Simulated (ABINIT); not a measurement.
# ZrO2 (P4_2/nmc) in ABINIT: further runs

Aim: see how the results for ZrO2 move with the level of theory and the settings. Levels: LDA, PBEsol, PBE. Tasks: single point.

Program: ABINIT 10.8.3 (patched build). These are calculated values, not measurements. Logs are shortened: lines on timing, memory, paths and dates and some standing lists are left out, and cuts for length are marked. The log counts tension as positive stress, the text compression.

## (1) The structure

It takes space group P4_2/nmc (No. 137, tetragonal). The conventional cell has a = 3.596 Å, b = 3.596 Å, c = 5.177 Å, α = 90.00°, β = 90.00°, γ = 90.00°. Zr (site symmetry -4m2) is surrounded by 8 O at 2.08 to 2.37 Å. O (site symmetry 2mm) is surrounded by 4 Zr at 2.08 to 2.37 Å.

## (2) Single point, LDA

run.abi

```
# Pseudopotentials
pp_dirpath "./"
pseudos "Zr.LDA_PW-JTH.xml, O.LDA_PW-JTH.xml"

# Structure
acell 3*1.0
rprim
     6.7956441168     0.0000000000     0.0000000000
     0.0000000000     6.7956441168     0.0000000000
     0.0000000000     0.0000000000     9.7831121472
ntypat 2
znucl 40 8
natom 6
typat 1 1 2 2 2 2
xred
     0.5000000000     0.5000000000     0.5000000000
     0.0000000000     0.0000000000     0.0000000000
     0.5000000000     0.0000000000     0.7970000000
     0.5000000000     0.0000000000     0.2970000000
     0.0000000000     0.5000000000     0.7030000000
     0.0000000000     0.5000000000     0.2030000000

# Plane-wave basis
ecut 23.0
pawecutdg 45.0

# k points
kptopt 1
ngkpt 4 4 3
nshiftk 1
shiftk 0.0 0.0 0.0

# Exchange and correlation
ixc 7

# Bands and occupations
nband 29
occopt 3
tsmear 0.05 eV

# SCF cycle
nstep 100
tolvrs 1.0e-9

# Output
iomode 3
prtwf 0
prtden 0
prteig 0
prtebands 0
```

Potentials or basis: JTH PAW LDA v2.0.

The run is started by

```sh
$ abinit run.abi > log 2>&1
```

run.abo:

```text
.Version 10.8.3 of ABINIT
 Symmetries : space group P4_2/n m c (#137); Bravais tP (primitive tetrag.)
================================================================================
 Values of the parameters that define the memory need of the present run
     intxc =       0    ionmov =       0      iscf =      17    lmnmax =      18
     lnmax =       6     mgfft =      45  mpssoang =       3    mqgrid =    3001
     natom =       6  nloc_mem =       2    nspden =       1   nspinor =       1
    nsppol =       1      nsym =      16    n1xccc =       1    ntypat =       2
    occopt =       3   xclevel =       1
       mpw =        2405          nfft =       40500          nkpt =          12
 PAW method is used; the additional fine FFT grid is defined by:
   mgfftf=        60    nfftf =    121500
================================================================================
================================================================================

--------------------------------------------------------------------------------
------------- Echo of variables that govern the present computation ------------
--------------------------------------------------------------------------------
 -outvars: echo values of preprocessed input variables --------
            acell      1.0000000000E+00  1.0000000000E+00  1.0000000000E+00 Bohr
              amu      9.12240000E+01  1.59994000E+01
             ecut      2.30000000E+01 Hartree
              ixc           7
         kptrlatt        4    0    0      0    4    0      0    0    3
          kptrlen      2.71825765E+01
            natom           6
            nband          29
            ngfft          30      30      45
          ngfftdg          45      45      60
             nkpt          12
            nstep         100
             nsym          16
           ntypat           2
           occopt           3
        pawecutdg      4.50000000E+01 Hartree
           prtden           0
        prtebands           0
           prteig           0
            prtwf           0
            rprim      6.7956441168E+00  0.0000000000E+00  0.0000000000E+00
                       0.0000000000E+00  6.7956441168E+00  0.0000000000E+00
                       0.0000000000E+00  0.0000000000E+00  9.7831121472E+00
          spgroup         137
           tolvrs      1.00000000E-09
           tsmear      1.83746611E-03 Hartree
            typat      1  1  2  2  2  2
           useylm           1
           xangst      1.7980499988E+00  1.7980499988E+00  2.5884999982E+00
                       0.0000000000E+00  0.0000000000E+00  0.0000000000E+00
                       1.7980499988E+00  0.0000000000E+00  4.1260689972E+00
                       1.7980499988E+00  0.0000000000E+00  1.5375689990E+00
                       0.0000000000E+00  1.7980499988E+00  3.6394309975E+00
                       0.0000000000E+00  1.7980499988E+00  1.0509309993E+00
            xcart      3.3978220584E+00  3.3978220584E+00  4.8915560736E+00
                       0.0000000000E+00  0.0000000000E+00  0.0000000000E+00
                       3.3978220584E+00  0.0000000000E+00  7.7971403813E+00
                       3.3978220584E+00  0.0000000000E+00  2.9055843077E+00
                       0.0000000000E+00  3.3978220584E+00  6.8775278395E+00
                       0.0000000000E+00  3.3978220584E+00  1.9859717659E+00
             xred      5.0000000000E-01  5.0000000000E-01  5.0000000000E-01
                       0.0000000000E+00  0.0000000000E+00  0.0000000000E+00
                       5.0000000000E-01  0.0000000000E+00  7.9700000000E-01
                       5.0000000000E-01  0.0000000000E+00  2.9700000000E-01
                       0.0000000000E+00  5.0000000000E-01  7.0300000000E-01
                       0.0000000000E+00  5.0000000000E-01  2.0300000000E-01
            znucl       40.00000    8.00000

================================================================================

 chkinp: Checking input parameters for consistency.

================================================================================
== DATASET  1 ==================================================================

--- !DatasetInfo
iteration_state: {dtset: 1, }
dimensions: {natom: 6, nkpt: 12, mband: 29, nsppol: 1, nspinor: 1, nspden: 1, mpw: 2405, }
cutoff_energies: {ecut:  23.0, pawecutdg:  45.0, }
electrons: {nelect:   4.80000000E+01, charge:   0.00000000E+00, occopt:   3.00000000E+00, tsmear:   1.83746611E-03, }
meta: {optdriver: 0, ionmov: 0, optcell: 0, iscf: 17, paral_kgb: 0, }
...

 Exchange-correlation functional for the present dataset will be:
  LDA: Perdew-Wang 92 LSD fit to Ceperley-Alder data - ixc=7
  J.P.Perdew and Y.Wang, PRB 45, 13244 (1992)

[... 120 lines left out ...]
       0.500000000000      0.000000000000      0.297000000000
       0.000000000000      0.500000000000      0.703000000000
       0.000000000000      0.500000000000      0.203000000000
 rms dE/dt=  8.1186E-03; max dE/dt=  1.7222E-02; dE/dt below (all hartree)
    1       0.000000000000     -0.000000000000     -0.000000000000
    2      -0.000000000000      0.000000000000      0.000000000000
    3       0.000000000000     -0.000000000000     -0.017222087488
    4       0.000000000000      0.000000000000     -0.017222087488
    5      -0.000000000000      0.000000000000      0.017222087488
    6       0.000000000000      0.000000000000      0.017222087488

 cartesian coordinates (angstrom) at end:
    1      1.79804999878898     1.79804999878898     2.58849999824721
    2      0.00000000000000     0.00000000000000     0.00000000000000
    3      1.79804999878898     0.00000000000000     4.12606899720605
    4      1.79804999878898     0.00000000000000     1.53756899895884
    5      0.00000000000000     1.79804999878898     3.63943099753558
    6      0.00000000000000     1.79804999878898     1.05093099928837

 cartesian forces (hartree/bohr) at end:
    1     -0.00000000000000     0.00000000000000     0.00000000000000
    2      0.00000000000000    -0.00000000000000    -0.00000000000000
    3     -0.00000000000000     0.00000000000000     0.00176038945773
    4     -0.00000000000000    -0.00000000000000     0.00176038945773
    5      0.00000000000000    -0.00000000000000    -0.00176038945773
    6     -0.00000000000000    -0.00000000000000    -0.00176038945773
 frms,max,avg= 8.2985555E-04 1.7603895E-03   0.000E+00  0.000E+00  0.000E+00 h/b

 cartesian forces (eV/Angstrom) at end:
    1     -0.00000000000000     0.00000000000000     0.00000000000000
    2      0.00000000000000    -0.00000000000000    -0.00000000000000
    3     -0.00000000000000     0.00000000000000     0.09052286554135
    4     -0.00000000000000    -0.00000000000000     0.09052286554135
    5      0.00000000000000    -0.00000000000000    -0.09052286554135
    6     -0.00000000000000    -0.00000000000000    -0.09052286554135
 frms,max,avg= 4.2672888E-02 9.0522866E-02   0.000E+00  0.000E+00  0.000E+00 e/A
 length scales=  1.000000000000  1.000000000000  1.000000000000 bohr
              =  0.529177210544  0.529177210544  0.529177210544 angstroms
 Fermi (or HOMO) energy (hartree) =   0.36047   Average Vxc (hartree)=  -0.44702
 Eigenvalues (hartree) for nkpt=  12  k points:
 kpt#   1, nband= 29, wtk=  0.02083, kpt=  0.0000  0.0000  0.0000 (reduced coord)
  -1.44564   -1.44353   -0.66062   -0.64051   -0.64051   -0.63548   -0.63460   -0.63460
  -0.34752   -0.29994   -0.27412   -0.26196    0.10244    0.11624    0.12174    0.12174
   0.19835    0.19835    0.24310    0.24310    0.26929    0.28543    0.28543    0.28596
   0.43349    0.45147    0.47524    0.48126    0.53326
      occupation numbers for kpt#   1
   2.00000    2.00000    2.00000    2.00000    2.00000    2.00000    2.00000    2.00000
   2.00000    2.00000    2.00000    2.00000    2.00000    2.00000    2.00000    2.00000
   2.00000    2.00000    2.00000    2.00000    2.00000    2.00000    2.00000    2.00000
   0.00000    0.00000    0.00000    0.00000    0.00000
 prteigrs : prtvol=0 or 1, do not print more k-points.

--- !EnergyTerms
iteration_state     : {dtset: 1, }
comment             : Components of total free energy in Hartree
kinetic             :  5.44563823615551E+01
hartree             :  2.87929879757482E+01
xc                  : -2.51187497848249E+01
Ewald energy        : -1.34020015429323E+02
psp_core            :  5.21548795382174E+00
local_psp           : -1.15432565077101E+02
PAW spherical_terms :  2.56848818416834E+01
internal            : -1.60421590158440E+02
'-kT*entropy'       :  3.75981243595615E-15
total_energy        : -1.60421590158440E+02
total_energy_eV     : -4.36529385199578E+03
...

--- !EnergyTermsDC
iteration_state     : {dtset: 1, }
comment             : '"Double-counting" decomposition of free energy'
band_energy         : -1.09024351998257E+01
Ewald energy        : -1.34020015429323E+02
psp_core            :  5.21548795382174E+00
xc_dc               : -2.33023663282070E+01
PAW spherical_terms :  2.58772265132041E+00
internal            : -1.60421606352213E+02
'-kT*entropy'       :  3.75981243595615E-15
total_energy_dc     : -1.60421606352213E+02
total_energy_dc_eV  : -4.36529429265080E+03
...

--- !EnergyTermsWithPAWCore
iteration_state     : {dtset: 1, }
comment             : 'Components of total free energy, including PAW core contributions'
Total energy        : -7.48952065688135E+03
Total energy DC     : -7.48952067307512E+03
Total energy (eV)   : -2.03800239391652E+05
Total energy DC (eV): -2.03800239832307E+05
...

 Cartesian components of stress tensor (hartree/bohr^3)
  sigma(1 1)=  2.89548169E-04  sigma(3 2)=  0.00000000E+00
  sigma(2 2)=  2.89548169E-04  sigma(3 1)=  0.00000000E+00
  sigma(3 3)=  2.54349443E-04  sigma(2 1)=  0.00000000E+00

-Cartesian components of stress tensor (GPa)         [Pressure= -8.1736E+00 GPa]
- sigma(1 1)=  8.51880124E+00  sigma(3 2)=  0.00000000E+00
- sigma(2 2)=  8.51880124E+00  sigma(3 1)=  0.00000000E+00
- sigma(3 3)=  7.48321898E+00  sigma(2 1)=  0.00000000E+00

== END DATASET(S) ==============================================================
================================================================================

 -outvars: echo values of variables after computation  --------
            acell      1.0000000000E+00  1.0000000000E+00  1.0000000000E+00 Bohr
           etotal     -1.6042160635E+02
            fcart     -3.0955551003E-31  2.9020829066E-31  2.5803188788E-30
                       3.8694438754E-31 -2.9020829066E-31 -7.7409566365E-30
                      -7.7388877509E-32  1.7412497439E-31  1.7603894577E-03
                      -7.7388877509E-32 -5.8041658131E-32  1.7603894577E-03
                       1.5477775502E-31 -5.8041658131E-32 -1.7603894577E-03
                      -7.7388877509E-32 -5.8041658131E-32 -1.7603894577E-03
            rprim      6.7956441168E+00  0.0000000000E+00  0.0000000000E+00
                       0.0000000000E+00  6.7956441168E+00  0.0000000000E+00
                       0.0000000000E+00  0.0000000000E+00  9.7831121472E+00
           strten      2.8954816889E-04  2.8954816889E-04  2.5434944317E-04
                       0.0000000000E+00  0.0000000000E+00  0.0000000000E+00
           xangst      1.7980499988E+00  1.7980499988E+00  2.5884999982E+00
                       0.0000000000E+00  0.0000000000E+00  0.0000000000E+00
                       1.7980499988E+00  0.0000000000E+00  4.1260689972E+00
                       1.7980499988E+00  0.0000000000E+00  1.5375689990E+00
                       0.0000000000E+00  1.7980499988E+00  3.6394309975E+00
                       0.0000000000E+00  1.7980499988E+00  1.0509309993E+00
             xred      5.0000000000E-01  5.0000000000E-01  5.0000000000E-01
                       0.0000000000E+00  0.0000000000E+00  0.0000000000E+00
                       5.0000000000E-01  0.0000000000E+00  7.9700000000E-01
                       5.0000000000E-01  0.0000000000E+00  2.9700000000E-01
                       0.0000000000E+00  5.0000000000E-01  7.0300000000E-01
                       0.0000000000E+00  5.0000000000E-01  2.0300000000E-01
 Calculation completed.
```

It took 22 s on 1 thread of Arm Neoverse V2, shared host; peak memory 0.12 GiB.

Results:

| Item | Value |
| --- | --- |
| Free energy | -4365.2943 eV |
| Pressure | -8.2 GPa |
| Largest force | 0.091 eV/Å |
| Band gap on the k mesh | 3.91 eV, indirect (least direct gap 4.01 eV) |
| Valence electrons inside the program's atomic spheres | Zr 8.92; O 4.59 |

Forces on the atoms (eV/Å):
```
Zr   0.000  0.000  0.000
Zr   0.000  0.000  0.000
O    0.000  0.000  0.091
O    0.000  0.000  0.091
O    0.000  0.000 -0.091
O    0.000  0.000 -0.091
```

Levels at points of the mesh, in eV from the valence-band top:
| k point | band 20 | band 21 | band 22 | band 23 | band 24 | band 25 | band 26 | band 27 | band 28 | band 29 |
| --- | --- | --- | --- | --- | --- | --- | --- | --- | --- | --- |
| (0.00, 0.00, 0.00) | -1.27 | -0.55 | -0.11 | -0.11 | -0.10 | 3.91 | 4.40 | 5.05 | 5.21 | 6.63 |
| (0.50, 0.00, 0.00) | -2.13 | -1.44 | -1.44 | -0.10 | -0.10 | 4.35 | 4.35 | 5.32 | 5.32 | 6.73 |
| (0.50, 0.50, 0.00) | -1.12 | -0.85 | -0.85 | -0.30 | -0.30 | 5.05 | 5.05 | 5.26 | 5.26 | 6.35 |

Caveat: the k mesh is coarse (spacing up to 0.44 Å⁻¹), so the values aren't converged; an odd mesh through Γ misses points on the zone boundary, where band edges often lie.

## (3) Single point, PBEsol

run.abi: that of step 2 with these lines changed.

```diff
@@ -2,10 +2,10 @@
 pp_dirpath "./"
-pseudos "Zr.LDA_PW-JTH.xml, O.LDA_PW-JTH.xml"
+pseudos "Zr.GGA_PBE-JTH.xml, O.GGA_PBE-JTH.xml"
 
 # Structure
-acell 3*1.0
+acell 6.7956441168 6.7956441168 9.7831121472
 rprim
-     6.7956441168     0.0000000000     0.0000000000
-     0.0000000000     6.7956441168     0.0000000000
-     0.0000000000     0.0000000000     9.7831121472
+     1.0000000000     0.0000000000     0.0000000000
+     0.0000000000     1.0000000000     0.0000000000
+     0.0000000000     0.0000000000     1.0000000000
 ntypat 2
@@ -28,3 +28,3 @@
 kptopt 1
-ngkpt 4 4 3
+ngkpt 6 6 4
 nshiftk 1
@@ -33,3 +33,3 @@
 # Exchange and correlation
-ixc 7
+ixc -116133
 
@@ -38,3 +38,3 @@
 occopt 3
-tsmear 0.05 eV
+tsmear 0.00183747
 
@@ -50 +50,2 @@
 prtebands 0
+enunit 2
```

Potentials or basis: JTH PAW PBE v2.0.

The run is started by

```sh
$ abinit run.abi > log 2>&1
```

run.abo:

```text
.Version 10.8.3 of ABINIT
 Symmetries : space group P4_2/n m c (#137); Bravais tP (primitive tetrag.)
================================================================================
 Values of the parameters that define the memory need of the present run
     intxc =       0    ionmov =       0      iscf =      17    lmnmax =      18
     lnmax =       6     mgfft =      45  mpssoang =       3    mqgrid =    3001
     natom =       6  nloc_mem =       2    nspden =       1   nspinor =       1
    nsppol =       1      nsym =      16    n1xccc =       1    ntypat =       2
    occopt =       3   xclevel =       2
       mpw =        2400          nfft =       40500          nkpt =          30
 PAW method is used; the additional fine FFT grid is defined by:
   mgfftf=        60    nfftf =    121500
================================================================================
================================================================================

[... 301 lines left out ...]
           etotal     -1.5984769346E+02
            fcart      3.8694438754E-32 -1.4510414533E-31  7.2280144688E-20
                      -1.9347219377E-31  2.9020829066E-32  7.2280144770E-20
                       3.8694438754E-32  2.9020829066E-32  1.2266007192E-03
                       3.8694438754E-32  2.9020829066E-32  1.2266007192E-03
                       3.8694438754E-32  2.9020829066E-32 -1.2266007192E-03
                       3.8694438754E-32  2.9020829066E-32 -1.2266007192E-03
           strten      9.6521523988E-05  9.6521523988E-05  6.3497464526E-05
                       0.0000000000E+00  0.0000000000E+00  0.0000000000E+00
           xangst      1.7980499988E+00  1.7980499988E+00  2.5884999982E+00
                       0.0000000000E+00  0.0000000000E+00  0.0000000000E+00
                       1.7980499988E+00  0.0000000000E+00  4.1260689972E+00
                       1.7980499988E+00  0.0000000000E+00  1.5375689990E+00
                       0.0000000000E+00  1.7980499988E+00  3.6394309975E+00
                       0.0000000000E+00  1.7980499988E+00  1.0509309993E+00
             xred      5.0000000000E-01  5.0000000000E-01  5.0000000000E-01
                       0.0000000000E+00  0.0000000000E+00  0.0000000000E+00
                       5.0000000000E-01  0.0000000000E+00  7.9700000000E-01
                       5.0000000000E-01  0.0000000000E+00  2.9700000000E-01
                       0.0000000000E+00  5.0000000000E-01  7.0300000000E-01
                       0.0000000000E+00  5.0000000000E-01  2.0300000000E-01
 Calculation completed.
```

Run time: 68 s. Hardware: 1 thread of Arm Neoverse V2, shared host; peak memory 0.18 GiB.

Results:

| Quantity | Value |
| --- | --- |
| Free energy | -4349.6773 eV |
| Pressure | -2.5 GPa |
| Largest force | 0.063 eV/Å |
| Band gap on the k mesh | 3.95 eV, indirect (least direct gap 4.06 eV) |
| Valence electrons inside the program's atomic spheres | Zr 8.92; O 4.60 |

Forces on the atoms (eV/Å):
```
Zr   0.000  0.000  0.000
Zr   0.000  0.000  0.000
O    0.000  0.000  0.063
O    0.000  0.000  0.063
O    0.000  0.000 -0.063
O    0.000  0.000 -0.063
```

Stress tensor (GPa, compression positive):
```
-2.84  0.00  0.00
 0.00 -2.84  0.00
 0.00  0.00 -1.87
```

Caveat: the PAW data sets were made with another functional, which shifts forces and pressure a little.

(Part 1 of 2 ends here.)
